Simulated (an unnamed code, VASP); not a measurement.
**HfH3 in VASP and in the unnamed code**

```
Hf H
1.0
    -1.51737    1.51271    3.06452
     1.50010   -1.52301    3.06101
     1.54683    1.55246   -3.06970
Hf H
1 3
Direct
  0.99757 0.99572 0.99089
  0.73274 0.25752 0.48570
  0.22152 0.72144 0.48195
  0.50363 0.51251 0.97904
```

Change from the starting cell: kmesh displaced: [4, 4, 4] Gamma-centred.

Alike in both runs: task single point; functional PBEsol; k mesh 4 × 4 × 4; occupations gaussian, width 0.1 eV; no spin polarisation.

|  | VASP | unnamed code |
| --- | --- | --- |
| version | VASP 6.6.1 | unnamed code |
| potentials or method | VASP PAW PBE potentials, release 64 (Hf_pv, H) | scalar-relativistic, plane waves, PAW |
| plane-wave cutoff (eV) | 520 | 420 |
| valence electrons in the cell | 13 | 29 |

VASP gave:

| Property | Result |
| --- | --- |
| gap on the k mesh at the Fermi level (eV) | none |
| pressure (GPa) | -4.2 |
| largest component of the traceless stress (GPa) | 2.73 |
| rms of the force components (eV/Å) | 0.216 |

Question: Which values does the unnamed code return?

Answer: gap on the k mesh at the Fermi level (eV): none; pressure (GPa): -3.2; largest component of the traceless stress (GPa): 2.73; rms of the force components (eV/Å): 0.216.

Atom by atom the forces differ by 0.003 eV/Å (rms over components). A gap of «none» marks a metal or a gap that the smearing closes. The two sets of potentials don't hold the same shells in valence.

Caveats: the k mesh is coarse (spacing up to 0.72 Å⁻¹), so the values aren't converged; the PAW data sets were made with another functional, which shifts forces and pressure a little (VASP). The runs have no spin-orbit coupling, so splittings on Hf are missing.
